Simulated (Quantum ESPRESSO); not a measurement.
The system is GaBi.

```
Bi Ga
1.0
     0.00000    3.18266    3.18266
     3.18266    0.00000    3.18266
     3.18266    3.18266    0.00000
Bi Ga
1 1
Cartesian
  0.0000 0.0000 0.0000
  4.7740 4.7740 4.7740
```

The cell comes from a database or a generator and needn't be the stable form of this composition.

```yaml
Program: Quantum ESPRESSO 7.5
Task: single point
Functional: PBE
Potentials_or_basis: SSSP 1.3 efficiency PBE
Cutoff: 952 eV
Density_cutoff: 7619 eV
k_mesh: 7 × 7 × 7
Occupations: fermi-dirac, width 0.05 eV
Spin: no spin polarisation
```

On this cell: pressure 1.6 GPa; largest force zero by symmetry; band gap on the k mesh none (metal or under the smearing width).

The same run follows on a disturbed copy (atoms moved at random, drawn with an rms of 0.05 Å):

```
CELL_PARAMETERS angstrom
0.00000 3.18266 3.18266
3.18266 0.00000 3.18266
3.18266 3.18266 0.00000
ATOMIC_POSITIONS crystal
Bi 0.99197 0.99903 0.00890
Ga 0.74669 0.74377 0.76254
```

Problem. What changes?

Solution. The energy (extrapolated to zero smearing) moves by +0.9 meV/atom; pressure 1.6 GPa; largest force 0.144 eV/Å; band gap on the k mesh none (metal or under the smearing width).

Forces in eV/Å, atoms in the order of the input:
```
Bi  -0.028  0.140 -0.012
Ga   0.028 -0.140  0.012
```

Stress tensor (GPa, compression positive):
```
 1.59 -0.04  0.48
-0.04  1.60 -0.09
 0.48 -0.09  1.59
```

Caveats: spin-orbit coupling is left out, which moves the levels of the heavy elements.

Timing: of two timed runs behind this (PBE single point; inputs of 2 atoms), the shorter took 72 s of wall time and the longer 6.9 min, on one thread of Arm Neoverse V1. Launch command: `OMP_NUM_THREADS=1 pw.x -in pw.in > pw.out`. The hosts were shared with other jobs.
